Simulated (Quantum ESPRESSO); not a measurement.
# AlN (P6_3mc) in Quantum ESPRESSO: further runs, part 2 of 3

Quantum ESPRESSO 7.5.

### Step 3. Phonons, LDA

The input, pw.in:

```
&CONTROL
  calculation = 'scf'
  prefix = 'pwscf'
  outdir = './tmp'
  pseudo_dir = './pseudo'
  tprnfor = .true.
  tstress = .true.
  disk_io = 'low'
/
&SYSTEM
  ibrav = 0
  nat = 4
  ntyp = 2
  ecutwfc = 84
  nbnd = 14
  occupations = 'smearing'
  smearing = 'fd'
  degauss = 0.00367493
/
&ELECTRONS
  conv_thr = 8d-10
  electron_maxstep = 120
  mixing_beta = 0.5
/
ATOMIC_SPECIES
Al    26.9815 Al.upf
N     14.0070 N.upf
CELL_PARAMETERS angstrom
   3.1130000000    0.0000000000    0.0000000000
  -1.5565000000    2.6959370820    0.0000000000
   0.0000000000    0.0000000000    4.9810000000
ATOMIC_POSITIONS crystal
Al     0.6666666667    0.3333333333    0.5000000000
Al     0.3333333333    0.6666666667    0.0000000000
N      0.6666666667    0.3333333333    0.8800000000
N      0.3333333333    0.6666666667    0.3800000000
K_POINTS automatic
6 6 4 0 0 1
```

The input, relax.in:

```
&CONTROL
  calculation = 'relax'
  prefix = 'pwscf'
  outdir = './tmp'
  pseudo_dir = './pseudo'
  tprnfor = .true.
  tstress = .true.
  disk_io = 'low'
  nstep = 40
  forc_conv_thr = 0.0001
  etot_conv_thr = 1d-06
/
&SYSTEM
  ibrav = 0
  nat = 4
  ntyp = 2
  ecutwfc = 84
  nbnd = 14
  occupations = 'smearing'
  smearing = 'fd'
  degauss = 0.00367493
/
&ELECTRONS
  conv_thr = 8d-10
  electron_maxstep = 120
  mixing_beta = 0.5
/
&IONS
  ion_dynamics = 'bfgs'
/
ATOMIC_SPECIES
Al    26.9815 Al.upf
N     14.0070 N.upf
CELL_PARAMETERS angstrom
   3.1130000000    0.0000000000    0.0000000000
  -1.5565000000    2.6959370820    0.0000000000
   0.0000000000    0.0000000000    4.9810000000
ATOMIC_POSITIONS crystal
Al     0.6666666667    0.3333333333    0.5000000000
Al     0.3333333333    0.6666666667    0.0000000000
N      0.6666666667    0.3333333333    0.8800000000
N      0.3333333333    0.6666666667    0.3800000000
K_POINTS automatic
6 6 4 0 0 1
```

The input, scf2.in:

```
&CONTROL
  calculation = 'scf'
  prefix = 'pwscf'
  outdir = './tmp'
  pseudo_dir = './pseudo'
  tprnfor = .true.
  tstress = .true.
  disk_io = 'low'
/
&SYSTEM
  ibrav = 0
  nat = 4
  ntyp = 2
  ecutwfc = 84
  nbnd = 14
  occupations = 'fixed'
/
&ELECTRONS
  conv_thr = 1d-13
  electron_maxstep = 120
  mixing_beta = 0.5
  startingpot = 'file'
  startingwfc = 'file'
/
ATOMIC_SPECIES
Al    26.9815 Al.upf
N     14.0070 N.upf
CELL_PARAMETERS angstrom
   3.1130000000    0.0000000000    0.0000000000
  -1.5565000000    2.6959370820    0.0000000000
   0.0000000000    0.0000000000    4.9810000000
ATOMIC_POSITIONS crystal
Al     0.6666666667    0.3333333333    0.4990753666
Al     0.3333333333    0.6666666667   -0.0009246334
N      0.6666666667    0.3333333333    0.8809246334
N      0.3333333333    0.6666666667    0.3809246334
K_POINTS automatic
6 6 4 0 0 1
```

The input, ph.in:

```
phonons of AlN
&INPUTPH
  prefix = 'pwscf'
  outdir = './tmp'
  tr2_ph = 1d-16
  fildyn = 'dyn'
  niter_ph = 60
  alpha_mix(1) = 0.7
  epsil = .true.
/
0.0000000000 0.0000000000 0.0000000000
```

The input, dynmat.in:

```
&INPUT
  fildyn = 'dyn'
  asr = 'crystal'
  lperm = .true.
  filout = 'dynmat.eig'
/
```

The input, dynmat_lo.in:

```
&INPUT
  fildyn = 'dyn'
  asr = 'crystal'
  filout = 'dynmat_lo.eig'
  q(1) = 0
  q(2) = 0
  q(3) = 1
/
```

Potentials or basis: PseudoDojo 0.4.1 SR LDA standard.

Run with:

```
> OMP_NUM_THREADS=1 pw.x -in pw.in > pw.out
> OMP_NUM_THREADS=1 pw.x -in relax.in > relax.out
> OMP_NUM_THREADS=1 pw.x -in scf2.in > scf2.out
> OMP_NUM_THREADS=1 ph.x -in ph.in > ph.out
> OMP_NUM_THREADS=1 dynmat.x -in dynmat.in > dynmat.out
> OMP_NUM_THREADS=1 dynmat.x -in dynmat_lo.in > dynmat_lo.out
```

pw.out:

```text
This program is part of the open-source Quantum ESPRESSO suite
     for quantum simulation of materials; please cite
[... 9 lines left out ...]
     --------------------
     sticks:   dense  smooth     PW     G-vecs:    dense   smooth      PW
     Sum         805     805    241                29383    29383    4685

     Using Slab Decomposition

     bravais-lattice index     =            0
     lattice parameter (alat)  =       5.8827  a.u.
     unit-cell volume          =     282.0993 (a.u.)^3
     number of atoms/cell      =            4
     number of atomic types    =            2
     number of electrons       =        16.00
     number of Kohn-Sham states=           14
     kinetic-energy cutoff     =      84.0000  Ry
     charge density cutoff     =     336.0000  Ry
     scf convergence threshold =      8.0E-10
     mixing beta               =       0.5000
     number of iterations used =            8  plain     mixing
     Exchange-correlation= SLA  PW   NOGX NOGC
                           (   1   4   0   0   0   0   0)

     celldm(1)=   5.882717  celldm(2)=   0.000000  celldm(3)=   0.000000
     celldm(4)=   0.000000  celldm(5)=   0.000000  celldm(6)=   0.000000

     crystal axes: (cart. coord. in units of alat)
               a(1) = (   1.000000   0.000000   0.000000 )
               a(2) = (  -0.500000   0.866025   0.000000 )
               a(3) = (   0.000000   0.000000   1.600064 )

     reciprocal axes: (cart. coord. in units 2 pi/alat)
               b(1) = (  1.000000  0.577350 -0.000000 )
               b(2) = (  0.000000  1.154701  0.000000 )
               b(3) = (  0.000000 -0.000000  0.624975 )

     PseudoPot. # 1 for Al read from file:
     Al.upf
     Pseudo is Norm-conserving + core correction, Zval =  3.0
     Generated using ONCVPSP code by D. R. Hamann
     Using radial grid of 1854 points,  6 beta functions with:
                l(1) =   0
                l(2) =   0
                l(3) =   1
                l(4) =   1
                l(5) =   2
                l(6) =   2

     PseudoPot. # 2 for N  read from file:
     N.upf
     Pseudo is Norm-conserving + core correction, Zval =  5.0
     Generated using ONCVPSP code by D. R. Hamann
     Using radial grid of 1058 points,  4 beta functions with:
                l(1) =   0
                l(2) =   0
                l(3) =   1
                l(4) =   1

     atomic species   valence    mass     pseudopotential
     Al                3.00    26.98150     Al( 1.00)
     N                 5.00    14.00700     N ( 1.00)

     12 Sym. Ops. (no inversion) found ( 6 have fractional translation)

   Cartesian axes

     site n.     atom                  positions (alat units)
         1        Al     tau(   1) = (   0.5000000   0.2886751   0.8000321  )
         2        Al     tau(   2) = (  -0.0000000   0.5773503   0.0000000  )
         3        N      tau(   3) = (   0.5000000   0.2886751   1.4080565  )
         4        N      tau(   4) = (  -0.0000000   0.5773503   0.6080244  )

     number of k points=    14  Fermi-Dirac smearing, width (Ry)=  0.0037
                       cart. coord. in units 2pi/alat
        k(    1) = (   0.0000000   0.0000000   0.0781219), wk =   0.0277778
        k(    2) = (   0.0000000   0.0000000   0.2343656), wk =   0.0277778
        k(    3) = (   0.0000000   0.1924501   0.0781219), wk =   0.1666667
        k(    4) = (   0.0000000   0.1924501   0.2343656), wk =   0.1666667
        k(    5) = (   0.0000000   0.3849002   0.0781219), wk =   0.1666667
        k(    6) = (   0.0000000   0.3849002   0.2343656), wk =   0.1666667
        k(    7) = (   0.0000000  -0.5773503   0.0781219), wk =   0.0833333
        k(    8) = (   0.0000000  -0.5773503   0.2343656), wk =   0.0833333
        k(    9) = (   0.1666667   0.2886751   0.0781219), wk =   0.1666667
        k(   10) = (   0.1666667   0.2886751   0.2343656), wk =   0.1666667
        k(   11) = (   0.1666667   0.4811252   0.0781219), wk =   0.3333333
        k(   12) = (   0.1666667   0.4811252   0.2343656), wk =   0.3333333
        k(   13) = (   0.3333333   0.5773503   0.0781219), wk =   0.0555556
        k(   14) = (   0.3333333   0.5773503   0.2343656), wk =   0.0555556

     Dense  grid:    29383 G-vectors     FFT dimensions: (  36,  36,  60)

     Initial potential from superposition of free atoms

     starting charge      15.9956, renormalised to      16.0000
     Starting wfcs are   16 randomized atomic wfcs

     Self-consistent Calculation

     iteration #  1     ecut=    84.00 Ry     beta= 0.50
     Davidson diagonalization with overlap
     ethr =  1.00E-02,  avg # of iterations =  4.0

     total energy              =     -51.00887193 Ry
     estimated scf accuracy    <       1.20119241 Ry

     iteration #  2     ecut=    84.00 Ry     beta= 0.50
     Davidson diagonalization with overlap
     ethr =  7.51E-03,  avg # of iterations =  2.0

     total energy              =     -51.34985059 Ry
     estimated scf accuracy    <       0.15927565 Ry

     iteration #  3     ecut=    84.00 Ry     beta= 0.50
     Davidson diagonalization with overlap
     ethr =  9.95E-04,  avg # of iterations =  1.4

     total energy              =     -51.37019869 Ry
     estimated scf accuracy    <       0.01011632 Ry

     iteration #  4     ecut=    84.00 Ry     beta= 0.50
     Davidson diagonalization with overlap
     ethr =  6.32E-05,  avg # of iterations =  5.7

     total energy              =     -51.37296909 Ry
     estimated scf accuracy    <       0.00639898 Ry

     iteration #  5     ecut=    84.00 Ry     beta= 0.50
     Davidson diagonalization with overlap
     ethr =  4.00E-05,  avg # of iterations =  1.4
[... 22 lines left out ...]
     total energy              =     -51.37324251 Ry
     estimated scf accuracy    <       0.00000083 Ry

     iteration #  9     ecut=    84.00 Ry     beta= 0.50
     Davidson diagonalization with overlap
     ethr =  5.18E-09,  avg # of iterations =  2.1

     total energy              =     -51.37324269 Ry
     estimated scf accuracy    <       0.00000002 Ry

     iteration # 10     ecut=    84.00 Ry     beta= 0.50
     Davidson diagonalization with overlap
     ethr =  1.37E-10,  avg # of iterations =  3.8

     total energy              =     -51.37324270 Ry
     estimated scf accuracy    <          1.2E-09 Ry

     iteration # 11     ecut=    84.00 Ry     beta= 0.50
     Davidson diagonalization with overlap
     ethr =  7.44E-12,  avg # of iterations =  2.0

     End of self-consistent calculation

          k = 0.0000 0.0000 0.0781 (  3669 PWs)   bands (ev):

    -8.1327  -6.0977   0.9891   5.9807   5.9807   6.4445   6.5891   6.5891
    11.3333  13.3994  17.1610  17.7691  17.7691  19.2310

          k = 0.0000 0.0000 0.2344 (  3676 PWs)   bands (ev):

    -7.6626  -6.8528   2.4589   4.5648   6.1521   6.1521   6.4041   6.4041
    12.6704  13.4865  16.7848  17.5263  17.8623  17.8624

          k = 0.0000 0.1925 0.0781 (  3679 PWs)   bands (ev):

    -7.7817  -5.8897   1.3659   4.5723   5.1917   5.5922   6.4922   6.5258
    12.3991  14.4382  15.7552  16.4536  18.6170  18.6907

          k = 0.0000 0.1925 0.2344 (  3681 PWs)   bands (ev):

    -7.3347  -6.5763   2.5376   4.0297   5.1309   5.8337   5.8863   6.2047
    13.1435  14.1708  15.6400  16.3458  18.1313  18.6273

          k = 0.0000 0.3849 0.0781 (  3669 PWs)   bands (ev):

    -6.8729  -5.4998   1.9478   2.7819   3.4262   5.0041   5.9748   6.2105
    12.7101  13.3634  15.0320  16.8845  18.1073  18.1851

          k = 0.0000 0.3849 0.2344 (  3671 PWs)   bands (ev):

    -6.5155  -5.9513   1.8270   2.3867   4.5193   5.3140   5.7702   5.8082
    12.3332  13.0610  15.7976  16.6673  17.9551  18.6608

          k = 0.0000-0.5774 0.0781 (  3654 PWs)   bands (ev):

    -6.1347  -5.4664   1.2369   2.4014   3.6667   4.7582   5.2202   6.0623
    12.2175  12.5355  15.3428  16.6391  17.7526  18.8764

          k = 0.0000-0.5774 0.2344 (  3674 PWs)   bands (ev):

    -5.9212  -5.6392   1.0370   1.4854   4.8716   5.0890   5.6218   5.7124
    11.7061  12.4418  15.6953  16.4072  17.9972  18.8231

          k = 0.1667 0.2887 0.0781 (  3675 PWs)   bands (ev):

    -7.1454  -5.5830   1.9967   3.3938   3.5937   5.0096   5.8543   6.2536
    13.4931  14.0999  15.3511  15.8408  17.7227  18.3229

          k = 0.1667 0.2887 0.2344 (  3670 PWs)   bands (ev):

    -6.7542  -6.1180   2.2998   2.9346   4.6628   4.8874   5.4771   6.0095
    13.2900  13.7012  15.9516  16.1092  17.8363  18.2662

          k = 0.1667 0.4811 0.0781 (  3665 PWs)   bands (ev):

    -6.2114  -5.4051   1.7389   2.6058   3.5518   4.0684   5.2008   5.5235
    12.4876  13.8913  15.4092  16.5822  17.5168  18.5428

          k = 0.1667 0.4811 0.2344 (  3660 PWs)   bands (ev):

    -5.9692  -5.6312   1.5212   1.8812   3.8738   4.5191   5.2953   6.0118
    12.6479  13.4192  15.6406  16.3045  17.5378  18.1462

          k = 0.3333 0.5774 0.0781 (  3657 PWs)   bands (ev):

    -5.6046  -5.6046   2.0249   2.7480   2.7480   4.2151   4.7217   4.7217
    11.9723  15.0255  16.0508  16.0508  18.2588  18.2588

          k = 0.3333 0.5774 0.2344 (  3660 PWs)   bands (ev):

    -5.5688  -5.5688   2.0404   2.0404   2.5219   3.3901   5.8080   5.8080
    13.3790  14.6359  14.7922  14.7922  18.4804  18.4804

     the Fermi energy is     9.0946 ev

!    total energy              =     -51.37324270 Ry
     estimated scf accuracy    <          7.4E-12 Ry
     smearing contrib. (-TS)   =       0.00000000 Ry
     internal energy E=F+TS    =     -51.37324270 Ry

     The total energy is F=E-TS. E is the sum of the following terms:
     one-electron contribution =      -2.13670106 Ry
     hartree contribution      =      11.23510402 Ry
     xc contribution           =     -16.98519739 Ry
     ewald contribution        =     -43.48644828 Ry

     convergence has been achieved in  11 iterations

     Forces acting on atoms (cartesian axes, Ry/au):

     atom    1 type  1   force =     0.00000000    0.00000000   -0.00449012
     atom    2 type  1   force =    -0.00000000   -0.00000000   -0.00449012
     atom    3 type  2   force =     0.00000000   -0.00000000    0.00449012
     atom    4 type  2   force =     0.00000000    0.00000000    0.00449012

     Total force =     0.008980     Total SCF correction =     0.000000

     Computing stress (Cartesian axis) and pressure

          total   stress  (Ry/bohr**3)                   (kbar)     P=      -58.51
  -0.00043747   0.00000000   0.00000000          -64.35        0.00        0.00
   0.00000000  -0.00043747   0.00000000            0.00      -64.35        0.00
   0.00000000   0.00000000  -0.00031820            0.00        0.00      -46.81

=------------------------------------------------------------------------------=
   JOB DONE.
=------------------------------------------------------------------------------=
```

Run time: 4.1 min. Hardware: 1 thread of Arm Neoverse V2, shared host; peak memory 0.07 GiB.

Results:

```
Free energy                                             : -698.9696 eV
Pressure after relaxing                                 : -5.9 GPa
Electronic dielectric tensor (diagonal)                 : 4.45, 4.45, 4.61
Born charges (mean of the diagonal)                     : Al +2.56; N -2.58 e
Highest phonon frequency at Γ, LO-TO splitting left out : 713 cm⁻¹
Static dielectric tensor (diagonal)                     : 8.24, 8.24, 9.68
```

Step by step:
```tsv
step	energy change (eV)	largest force (eV/Å)	pressure (GPa)
1	0.0000	0.1154	-5.85
2	-0.0008	0.0552	-5.87
3	-0.0011	0.0014	-5.89
4	-0.0011	0.0000	-5.89
```

Final structure:
```xyz
4
Lattice="3.1130 0.0000 0.0000 -1.5565 2.6959 0.0000 0.0000 0.0000 4.9810" Properties=species:S:1:pos:R:3 pbc="T T T"
Al    1.5565    0.8986    2.4859
Al    0.0000    1.7973   -0.0046
N     1.5565    0.8986    4.3879
N     0.0000    1.7973    1.8974
```

Phonon frequencies in cm⁻¹ (negative: imaginary):
```tsv
q point	frequencies
(0.000, 0.000, 0.000)	-4 -4 -1 242 242 539 600 641 641 654 654 713
```

Electronic dielectric tensor:
```
4.45 0.00 0.00
0.00 4.45 0.00
0.00 0.00 4.61
```

Born effective charge tensors (e):
atom 1, Al
```
2.51 0.00 0.00
0.00 2.51 0.00
0.00 0.00 2.67
```
atom 2, Al
```
2.51 0.00 0.00
0.00 2.51 0.00
0.00 0.00 2.67
```
atom 3, N
```
-2.53  0.00  0.00
 0.00 -2.53  0.00
 0.00  0.00 -2.67
```
atom 4, N
```
-2.53  0.00  0.00
 0.00 -2.53  0.00
 0.00  0.00 -2.67
```

Optical modes at Γ, degenerate ones joined, polar ones without the macroscopic field:
```csv
cm⁻¹,components,symmetry,active in,"IR intensity, summed ((D/Å)²/amu)"
242,2,E2,Raman,0.00
539,1,B1,silent,0.00
600,1,A1,IR and Raman,35.76
641,2,E2,Raman,0.00
654,2,E1,IR and Raman,63.51
713,1,B1,silent,0.00
```

Zone-centre frequencies without and with the macroscopic field along z (cm⁻¹):
```csv
,optical modes in rising order
without,242 242 539 600 641 641 654 654 713
with the field,242 242 539 641 641 654 654 713 869
```

Static dielectric tensor, electrons and zone-centre modes:
```
8.24 0.00 0.00
0.00 8.24 0.00
0.00 0.00 9.68
```

Caveat: the cell is more than 3 GPa from zero pressure, which shifts response properties.

(Continued in part 3 of 3.)
